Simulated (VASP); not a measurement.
# HfB (Fm-3m) in VASP: further runs

One crystal, HfB, is run at these levels: PBE, PBEsol; tasks: single point.

Program: VASP 6.6.1. These are calculated values, not measurements. Logs are shortened: lines on timing, memory, paths and dates and some standing lists are left out, and cuts for length are marked.

### Step 1. The structure

The structure is cubic, space group Fm-3m (No. 225). The conventional cell has a = 4.620 Å, b = 4.620 Å, c = 4.620 Å, α = 90.00°, β = 90.00°, γ = 90.00°. Around Hf (site symmetry m-3m) lie 6 B at 2.31 Å. B (site symmetry m-3m) is surrounded by 6 Hf at 2.31 Å.

### Step 2. Single point, PBE

The input, INCAR:

```
SYSTEM = HfB
PREC     = Accurate       ! precision mode
ENCUT    = 520            ! plane-wave cutoff, eV
EDIFF    = 1E-7           ! SCF threshold, eV
ISMEAR   = -1             ! smearing method
SIGMA    = 0.05           ! smearing width, eV
LREAL    = .FALSE.        ! projectors in reciprocal space
LASPH    = .TRUE.         ! aspherical terms in the spheres
NELM     = 100            ! most SCF steps
ALGO     = Normal         ! electronic algorithm
ISIF     = 2              ! what is computed and relaxed
LWAVE    = .FALSE.        ! write WAVECAR
LCHARG   = .FALSE.        ! write CHGCAR
GGA      = PE             ! functional
NBANDS   = 14             ! bands
```

The input, KPOINTS:

```
Automatic mesh
0
G
  10 10 10
  0 0 0
```

The input, POSCAR:

```
HfB
1.0
    0.0000000000      2.3100000000      2.3100000000
    2.3100000000      0.0000000000      2.3100000000
    2.3100000000      2.3100000000      0.0000000000
Hf B
1 1
Direct
    0.5000000000      0.5000000000      0.5000000000
    0.0000000000      0.0000000000      0.0000000000
```

Potentials or basis: VASP PAW PBE potentials, release 64 (Hf_pv, B).

On the command line:

```bash
$ cat potpaw_PBE.64/Hf_pv/POTCAR potpaw_PBE.64/B/POTCAR > POTCAR
$ mpirun -np 1 vasp_std > vasp.out
```

OUTCAR:

```text
SYSTEM = HfB
   PREC = Accurate
   ENCUT = 520
   EDIFF = 1E-7
   ISMEAR = -1
   LREAL = .FALSE.
   LASPH = .TRUE.
   NELM = 100
   ISIF = 2
   GGA = PE

 ion  position               nearest neighbor table
   1  0.500  0.500  0.500-   2 2.31   2 2.31   2 2.31   2 2.31   2 2.31   2 2.31
   2  0.000  0.000  0.000-   1 2.31   1 2.31   1 2.31   1 2.31   1 2.31   1 2.31

  LATTYP: Found a face centered cubic cell.
 ALAT       =     4.6200000000

  Lattice vectors:

 A1 = (   0.0000000000,   2.3100000000,   2.3100000000)
 A2 = (   2.3100000000,   0.0000000000,   2.3100000000)
 A3 = (   2.3100000000,   2.3100000000,   0.0000000000)

Analysis of symmetry for initial positions (statically):
=====================================================================
 Subroutine PRICEL returns:
 Original cell was already a primitive cell.

 Routine SETGRP: Setting up the symmetry group for a
 face centered cubic supercell.

 Subroutine GETGRP returns: Found 48 space group operations
 (whereof 48 operations were pure point group operations)
 out of a pool of 48 trial point group operations.

The static configuration has the point symmetry O_h .

Analysis of symmetry for dynamics (positions and initial velocities):
=====================================================================
 Subroutine PRICEL returns:
 Original cell was already a primitive cell.

 Routine SETGRP: Setting up the symmetry group for a
 face centered cubic supercell.

 Subroutine GETGRP returns: Found 48 space group operations
 (whereof 48 operations were pure point group operations)
 out of a pool of 48 trial point group operations.

The dynamic configuration has the point symmetry O_h .

 Subroutine INISYM returns: Found 48 space group operations
 (whereof 48 operations are pure point group operations),
 and found     1 'primitive' translations

----------------------------------------------------------------------------------------

                                     Primitive cell

  volume of cell :      24.6528

  direct lattice vectors                    reciprocal lattice vectors
     0.000000000  2.310000000  2.310000000    -0.216450216  0.216450216  0.216450216
     2.310000000  0.000000000  2.310000000     0.216450216 -0.216450216  0.216450216
     2.310000000  2.310000000  0.000000000     0.216450216  0.216450216 -0.216450216

  length of vectors
     3.266833329  3.266833329  3.266833329     0.374902772  0.374902772  0.374902772

  position of ions in fractional coordinates (direct lattice)
     0.500000000  0.500000000  0.500000000
     0.000000000  0.000000000  0.000000000

  ion indices of the primitive-cell ions
   primitive index   ion index
                 1           1
                 2           2

----------------------------------------------------------------------------------------

 KPOINTS: Automatic mesh

Automatic generation of k-mesh.
 Grid dimensions read from file:
 generate k-points for:   10   10   10

 Generating k-lattice:

  Cartesian coordinates                     Fractional coordinates (reciprocal lattice)
    -0.021645022  0.021645022  0.021645022     0.100000000  0.000000000  0.000000000
     0.021645022 -0.021645022  0.021645022     0.000000000  0.100000000  0.000000000
     0.021645022  0.021645022 -0.021645022     0.000000000  0.000000000  0.100000000

  Length of vectors
     0.037490277  0.037490277  0.037490277

  Shift w.r.t. Gamma in fractional coordinates (k-lattice)
     0.000000000  0.000000000  0.000000000

 Subroutine IBZKPT returns following result:
 ===========================================

 Found     47 irreducible k-points:

 Following reciprocal coordinates:
            Coordinates               Weight
  0.000000  0.000000  0.000000      1.000000
  0.100000  0.000000  0.000000      8.000000
  0.200000  0.000000  0.000000      8.000000
  0.300000  0.000000  0.000000      8.000000
  0.400000  0.000000  0.000000      8.000000
  0.500000  0.000000  0.000000      4.000000
[... 39 lines left out ...]
 -0.300000  0.400000  0.200000     24.000000
 -0.300000  0.500000  0.200000     12.000000
   k-points           NKPTS =     47   k-points in BZ     NKDIM =     47   number of bands    NBANDS=     14
   number of dos      NEDOS =    301   number of ions     NIONS =      2
   total plane-waves  NPLWV =  13824
   dimension x,y,z NGX =    24 NGY =   24 NGZ =   24
   dimension x,y,z NGXF=    48 NGYF=   48 NGZF=   48
   ions per type =               1   1
   NGX,Y,Z   is equivalent  to a cutoff of  12.21, 12.21, 12.21 a.u.
   NGXF,Y,Z  is equivalent  to a cutoff of  24.43, 24.43, 24.43 a.u.
 SYSTEM =  HfB
   PREC   = accura    normal or accurate (medium, high low for compatibility)
   ISTART =      0    job   : 0-new  1-cont  2-samecut
   ICHARG =      2    charge: 1-file 2-atom 10-const
   ISPIN  =      1    spin polarized calculation?
   LNONCOLLINEAR =      F non collinear calculations
   LSORBIT =      F    spin-orbit coupling
   LASPH  =      T    aspherical Exc in radial PAW
   ENCUT  =  520.0 eV  38.22 Ry    6.18 a.u.   6.07  6.07  6.07*2*pi/ulx,y,z
   NELM   =    100;   NELMIN=  2; NELMDL= -5     # of ELM steps
   EDIFF  = 0.1E-06   stopping-criterion for ELM
   LREAL  =      F    real-space projection
   EDIFFG = 0.1E-05   stopping-criterion for IOM
   NSW    =      0    number of steps for IOM
   IBRION =     -1    ionic relax: 0-MD 1-quasi-New 2-CG
   NFREE  =      0    steps in history (QN), initial steepest desc. (CG)
   ISIF   =      2    stress and relaxation
   ISYM   =      2    0-nonsym 1-usesym 2-fastsym
   POTIM  = 0.5000    time-step for ionic-motion
   TEBEG  =    0.0;   TEEND  =   0.0 temperature during run
   PSTRESS=    0.0 pullay stress
   NELECT =      13.0000    total number of electrons
   NUPDOWN=      -1.0000    fix difference up-down
   EMIN   =  10.00;   EMAX   =-10.00  energy-range for DOS
   EFERMI =   0.00;   METHOD = LEGACY
   ISMEAR =    -1;   SIGMA  =   0.05  broadening in eV -4-tet -1-fermi 0-gaus
   EFERMI_NEDOS =   21; number of points for ismear=-14 and -15
   IALGO  =     38    algorithm
   IMIX   =      4    mixing-type and parameters
     AMIX     =   0.40;   BMIX     =  1.00
     AMIX_MAG =   1.60;   BMIX_MAG =  1.00
  volume/ion in A,a.u.               =      12.33        83.18
  Fermi-wavevector in a.u.,A,eV,Ry     =   1.322617  2.499383 23.800871  1.749315
  Thomas-Fermi vector in A             =   2.452285
   LORBIT       =      0    0 simple, 1 ext, 2 COOP (PROOUT), +10 PAW based schemes
   GGA     = PE    functional components
   LHFCALC =     F    Hartree Fock is set to
   AEXX    =    0.0000 exact exchange contribution
   IVDW    =     0    specifies the selected vdW correction
   LEPSILON=     F    determine dielectric tensor
   LRPA    =     F    only Hartree local field effects (RPA)
 non-spin polarized calculation
  energy-cutoff  :      520.00
  volume of cell :       24.65
 maximum number of plane-waves:       678
   NGX = 13   NGY = 13   NGZ = 13

 number of electron      13.0000002 magnetization

 Free energy of the ion-electron system (eV)
  ---------------------------------------------------
  ext. energy  EPLUGINS =         0.00000000
  ---------------------------------------------------
  free energy    TOTEN  =       -17.14939908 eV

  energy without entropy =      -17.13815089  energy(sigma->0) =      -17.14377498

 E-fermi :   5.1064     XC(G=0): -12.3033

 val. band max:        5.0836068083   @ k =  -0.2000   0.1000   0.0000
 cond. band min:       5.1175872013   @ k =   0.5000   0.3000   0.1000
 fundamental gap:      0.0339803930
 Fermi energy:         5.1063545093

 k-point     1 :       0.0000    0.0000    0.0000
  band No.  band energies     occupation
      1     -23.1676      2.00000
      2     -23.1676      2.00000
      3     -23.1676      2.00000
      4      -4.4499      2.00000
      5       7.3291      0.00000
      6       7.3291      0.00000
      7       7.3291      0.00000
      8       9.0779      0.00000
      9       9.0779      0.00000
     10       9.0779      0.00000
     11       9.3550      0.00000
     12       9.3550      0.00000
     13      16.8032      0.00000
     14      18.1338      0.00000

 k-point     2 :       0.1000    0.0000    0.0000
  band No.  band energies     occupation
      1     -23.2422      2.00000
      2     -23.1751      2.00000
      3     -23.1751      2.00000
      4      -4.1614      2.00000
      5       6.4158      0.00000
      6       6.9556      0.00000
      7       6.9556      0.00000
      8       8.0562      0.00000
      9       8.0562      0.00000
     10       9.5378      0.00000
     11      11.3313      0.00000
     12      11.3313      0.00000
     13      17.5371      0.00000
     14      18.4494      0.00000

 k-point     3 :       0.2000    0.0000    0.0000
  band No.  band energies     occupation
      1     -23.4323      2.00000
      2     -23.1947      2.00000
      3     -23.1947      2.00000
      4      -3.3551      2.00000
      5       4.8898      1.97405
      6       5.6633      0.00003
      7       5.6633      0.00003
      8       8.6410      0.00000
      9       8.6410      0.00000
     10      10.0392      0.00000
     11      13.7203      0.00000
     12      13.7203      0.00000
     13      18.8425      0.00000
     14      19.4478      0.00000
[... 596 lines left out ...]
 k-point    39 :      -0.3000    0.3000    0.1000
  band No.  band energies     occupation
      1     -23.7316      2.00000
      2     -23.5223      2.00000
      3     -23.3145      2.00000
      4      -0.1111      2.00000
      5       1.8143      2.00000
      6       3.8851      2.00000
      7       4.4670      1.99999
      8      10.3521      0.00000
      9      10.7980      0.00000
     10      12.6844      0.00000
     11      14.9179      0.00000
     12      17.5150      0.00000
     13      18.7531      0.00000
     14      20.3088      0.00000

 k-point    40 :      -0.2000    0.3000    0.1000
  band No.  band energies     occupation
      1     -23.6953      2.00000
      2     -23.4638      2.00000
      3     -23.2743      2.00000
      4      -0.7639      2.00000
      5       2.2151      2.00000
      6       4.0174      2.00000
      7       4.5056      1.99999
      8       9.3522      0.00000
      9      12.0629      0.00000
     10      12.6568      0.00000
     11      13.5440      0.00000
     12      17.2122      0.00000
     13      19.7298      0.00000
     14      20.2981      0.00000

 [... further k-points ...]

------------------------ aborting loop because EDIFF is reached ----------------------------------------

  FORCE on cell =-STRESS in cart. coord.  units (eV):
  Direction    XX          YY          ZZ          XY          YZ          ZX
  --------------------------------------------------------------------------------------
  -------------------------------------------------------------------------------------
  Total        4.6891300      4.6891300      4.6891300     -0.0000000      0.0000000     -0.0000000
  in kB      304.7452307    304.7452307    304.7452307     -0.0000000      0.0000000     -0.0000000
  external PRESSURE =     304.7452307 kB  Pullay stress =       0.0000000 kB

 VOLUME and BASIS-vectors are now :
 -----------------------------------------------------------------------------
  energy-cutoff  :      520.00
  volume of cell :       24.65
      direct lattice vectors                 reciprocal lattice vectors
     0.000000000  2.310000000  2.310000000    -0.216450216  0.216450216  0.216450216
     2.310000000  0.000000000  2.310000000     0.216450216 -0.216450216  0.216450216
     2.310000000  2.310000000  0.000000000     0.216450216  0.216450216 -0.216450216

 POSITION                                       TOTAL-FORCE (eV/Angst)
 -----------------------------------------------------------------------------------
      2.31000      2.31000      2.31000        -0.000000     -0.000000     -0.000000
      0.00000      0.00000      0.00000         0.000000      0.000000      0.000000
 -----------------------------------------------------------------------------------
    total drift:                               -0.000000     -0.000000      0.000000

  FREE ENERGIE OF THE ION-ELECTRON SYSTEM (eV)
  ---------------------------------------------------
  free  energy   TOTEN  =       -17.1493990767 eV

  energy  without entropy=      -17.1381508855  energy(sigma->0) =      -17.14377498
```

Wall time 6.1 s (1 thread of AMD EPYC 9R45 (Zen 5), shared host); peak memory 0.11 GiB.

What came out:

| Item | Value |
| --- | --- |
| Free energy | -17.1494 eV |
| Pressure | 30.5 GPa |
| Band gap on the k mesh | none (metal or under the smearing width) |

Levels at points of the mesh, in eV from the Fermi level:
```
           k point  band 3  band 4  band 5  band 6  band 7  band 8  band 9  band 10  band 11  band 12
(0.00, 0.00, 0.00)  -28.27   -9.56    2.22    2.22    2.22    3.97    3.97     3.97     4.25     4.25
(0.50, 0.00, 0.00)  -28.35   -5.00   -4.05   -1.35   -1.35    6.57    6.57     7.62     8.48    14.04
(0.50, 0.50, 0.00)  -28.53   -6.72   -1.08   -0.89    2.39    2.39    6.28     7.94     7.94     9.45
```

Caveat: the pressure on the cell as given is tens of GPa.

### Step 3. Single point, PBE (atoms moved at random, drawn with an rms of 0.05 Å)

The input, INCAR:

```
ALGO = Normal ; EDIFF = 1E-7
ENCUT = 520 ; GGA = PE
ISIF = 2 ; ISMEAR = -1
LASPH = True ; LCHARG = False
LREAL = False ; LWAVE = False
NBANDS = 14 ; NELM = 100
PREC = Accurate ; SIGMA = 0.05
```

The input, KPOINTS:

```
k-points
0
Gamma
  10 10 10
```

The input, POSCAR:

```
HfB
1.0
    0.0000000000      2.3100000000      2.3100000000
    2.3100000000      0.0000000000      2.3100000000
    2.3100000000      2.3100000000      0.0000000000
Hf B
1 1
Direct
    0.4967940000      0.5114140000      0.5084570000
   -0.0096450000     -0.0053920000     -0.0071830000
```

Potentials or basis: VASP PAW PBE potentials, release 64 (Hf_pv, B).

On the command line:

```bash
$ cat potpaw_PBE.64/Hf_pv/POTCAR potpaw_PBE.64/B/POTCAR > POTCAR
$ mpirun -np 1 vasp_std > vasp.out
```

OUTCAR:

```text
EDIFF = 1E-7
   ENCUT = 520
   GGA = PE
   ISIF = 2
   ISMEAR = -1
   LASPH = True
   LREAL = False
   NELM = 100
   PREC = Accurate

 ion  position               nearest neighbor table
   1  0.497  0.511  0.508-   2 2.24   2 2.26   2 2.26   2 2.36   2 2.37   2 2.39
   2  0.990  0.995  0.993-   1 2.24   1 2.26   1 2.26   1 2.36   1 2.37   1 2.39

  LATTYP: Found a face centered cubic cell.
 ALAT       =     4.6200000000

  Lattice vectors:

[... 892 lines left out ...]

------------------------ aborting loop because EDIFF is reached ----------------------------------------

  FORCE on cell =-STRESS in cart. coord.  units (eV):
  Direction    XX          YY          ZZ          XY          YZ          ZX
  --------------------------------------------------------------------------------------
  -------------------------------------------------------------------------------------
  Total        4.8990860      4.7582739      4.7713527     -0.0820259     -0.0581499     -0.0864919
  in kB      318.3902143    309.2388755    310.0888601     -5.3308411     -3.7791456     -5.6210846
  external PRESSURE =     312.5726500 kB  Pullay stress =       0.0000000 kB

 VOLUME and BASIS-vectors are now :
 -----------------------------------------------------------------------------
  energy-cutoff  :      520.00
  volume of cell :       24.65
      direct lattice vectors                 reciprocal lattice vectors
     0.000000000  2.310000000  2.310000000    -0.216450216  0.216450216  0.216450216
     2.310000000  0.000000000  2.310000000     0.216450216 -0.216450216  0.216450216
     2.310000000  2.310000000  0.000000000     0.216450216  0.216450216 -0.216450216

 POSITION                                       TOTAL-FORCE (eV/Angst)
 -----------------------------------------------------------------------------------
      2.35590      2.32213      2.32896        -0.834763     -0.562773     -0.592929
      4.59095      4.58113      4.58526         0.834763      0.562773      0.592929
 -----------------------------------------------------------------------------------
    total drift:                                0.000019     -0.000029     -0.000008

  FREE ENERGIE OF THE ION-ELECTRON SYSTEM (eV)
  ---------------------------------------------------
  free  energy   TOTEN  =       -17.0887017912 eV

  energy  without entropy=      -17.0794247240  energy(sigma->0) =      -17.08406326
```

OSZICAR:

```text
N       E                     dE             d eps       ncg     rms          rms(c)
DAV:   1     0.222875553867E+02    0.22288E+02   -0.69254E+03 14184   0.868E+02
DAV:   2    -0.177523545376E+02   -0.40040E+02   -0.38046E+02 17778   0.194E+02
DAV:   3    -0.187455076602E+02   -0.99315E+00   -0.98881E+00 17970   0.211E+01
DAV:   4    -0.187487701332E+02   -0.32625E-02   -0.32623E-02 16072   0.151E+00
DAV:   5    -0.187487864003E+02   -0.16267E-04   -0.16266E-04 18272   0.957E-02    0.666E+01
DAV:   6    -0.171528331570E+02    0.15960E+01   -0.26093E+00 17544   0.100E+01    0.417E+01
DAV:   7    -0.171189679552E+02    0.33865E-01   -0.79085E-01 19188   0.562E+00    0.967E+00
DAV:   8    -0.170886902732E+02    0.30278E-01   -0.96622E-02 15264   0.187E+00    0.113E+00
DAV:   9    -0.170887340818E+02   -0.43809E-04   -0.59674E-03 18600   0.540E-01    0.159E-01
DAV:  10    -0.170887047883E+02    0.29294E-04   -0.23799E-04 15534   0.102E-01    0.418E-02
DAV:  11    -0.170887018092E+02    0.29790E-05   -0.17876E-05 17640   0.293E-02    0.100E-02
DAV:  12    -0.170887019295E+02   -0.12026E-06   -0.58282E-07 17730   0.604E-03    0.112E-02
DAV:  13    -0.170887017707E+02    0.15879E-06   -0.53080E-08 13242   0.173E-03    0.148E-03
DAV:  14    -0.170887017912E+02   -0.20494E-07   -0.83358E-09  9648   0.736E-04
   1 F= -.17088702E+02 E0= -.17084063E+02  d E =-.927707E-02
```

stdout:

```text
POSCAR found type information on POSCAR HfB
 POSCAR found :  2 types and       2 ions
 scaLAPACK will be used
 LDA part: xc-table for (Slater+PW92), standard interpolation
 POSCAR, INCAR and KPOINTS ok, starting setup
 FFT: planning ... GRIDC
 FFT: planning ... GRID_SOFT
 FFT: planning ... GRID
 WAVECAR not read
 entering main loop
```

Run time: 72 s. Hardware: 1 thread of AMD EPYC 9R45 (Zen 5), shared host; peak memory 0.25 GiB.

Results:

| Property | Result |
| --- | --- |
| Free energy | -17.0887 eV |
| Pressure | 31.3 GPa |
| Largest force | 1.168 eV/Å |
| Band gap on the k mesh | none (metal or under the smearing width) |

Forces in eV/Å, atoms in the order of the input:
```
Hf  -0.835 -0.563 -0.593
B    0.835  0.563  0.593
```

(Part 1 of 2 ends here.)
